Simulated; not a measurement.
Runs of the program on GaSb. The typed cell holds 2 atoms: a = 4.206 Å, b = 4.206 Å, c = 4.206 Å, α = 98.22°, β = 98.22°, γ = 135.56°. The cell comes from a database or a generator and needn't be the stable form of this composition.

| screening (1/Å) | gap on the mesh (eV) | pressure (GPa) | largest force (eV/Å) |
| --- | --- | --- | --- |
| 0.6 | none | -0.7 | 0.13 |
| 0.3 | none | -1.6 | 0.13 |
| 0.2 | none | -1.9 | 0.14 |
| 0.15 | none | (a) | 0.14 |
| 0.1 | none | (b) | 0.14 |

Alike in all rows: task single point; level HSE06 form with a typed share of exact exchange; potentials or basis built-in PAW; no spin polarisation; cell all atoms moved at random, sigma 0.02 Å a component; k mesh 5 × 5 × 4; cutoff (eV) 420; smearing fermi-dirac 0.05 eV; the mesh is coarse, so values aren't converged.

Problem. Estimate the missing entries.

Solution. (a) -2.1; (b) -2.3.

Caveats: all runs use coarse meshes; the PAW data sets come from PBE, with cores solved anew for the run's functional, which leaves a small shift of forces and pressure; the thresholds are loose for stress.

A k mesh can miss the band edges, and the runs leave out spin-orbit coupling on Ga, Sb.

A gap of «none» marks a metal or a gap under the smearing width.

Time and hardware: 5 timed runs behind this (inputs of 2 atoms) took 23 s to 1.8 min of wall time each (median 36 s), on one NVIDIA H100 GPU, with 2 threads of AMD EPYC 7R13 (Zen 3). The hosts were shared, so the times are rough. The program was a development build.
